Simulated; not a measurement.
**A run on Cu3Sn that went wrong**

Intended: Cu3Sn, PBE, plane waves and PAW. The input:

```yaml
crystal:
  lattice:
    - [4.32, 0.0, 0.0]
    - [0.0, 5.49, 0.0]
    - [0.0, 0.0, 4.74]
  atoms:
    - { symbol: Cu, position: [0.5, 0.0, 0.333] }
    - { symbol: Cu, position: [0.0, 0.5, 0.667] }
    - { symbol: Cu, position: [0.0, 0.25, 0.167] }
    - { symbol: Cu, position: [0.0, 0.75, 0.167] }
    - { symbol: Cu, position: [0.5, 0.75, 0.833] }
    - { symbol: Cu, position: [0.5, 0.25, 0.833] }
    - { symbol: Sn, position: [0.0, 0.0, 0.667], spin: 2.0 }
    - { symbol: Sn, position: [0.5, 0.5, 0.333] }
basis:
  ecutwfc: 420
kpoints:
  mp_grid: { grid: [8, 8, 8] }
hamiltonian:
  xc: pbe
scf:
  occupations: { method: gaussian, width: 0.1 }
output:
  forces: true
  stress: true
  eigenvalues: true
  populations: true
magnetization:
  spin_polarized: false
```

Command:

```bash
dft run input.yaml --threads 2 --pin off --max-ram 5120MiB --backend cpu --events-out ev --progress --plain --runs-dir out
```

From the log:

```text
Error: inconsistent input (magnetization.spin_polarized): false but per-atom `spin:`, `per_species`, `initial_magnetization`, `magnetic_field`, or `spin_locking` is set
```

Question: Why did this happen?

Answer: The fault is starting moments without spin polarisation. Moments need two spin channels. The cure is the moments removed, as this run is meant to be without spin (a magnetic crystal would need spin polarisation switched on instead).

Fix:

```diff
 crystal:
   atoms:
-    - { symbol: Sn, position: [0.0, 0.0, 0.667], spin: 2.0 }
+    - { symbol: Sn, position: [0.0, 0.0, 0.667] }
-magnetization:
-  spin_polarized: false
```

The mended run converges, with a pressure of 4.55 GPa, a largest force of 0.536 eV/Å.

The mended run took 90 s on 2 threads of Intel(R) Xeon(R) Processor @ 2.50GHz (Skylake/Cascade Lake), with other jobs on the host, peak memory 1.1 GiB.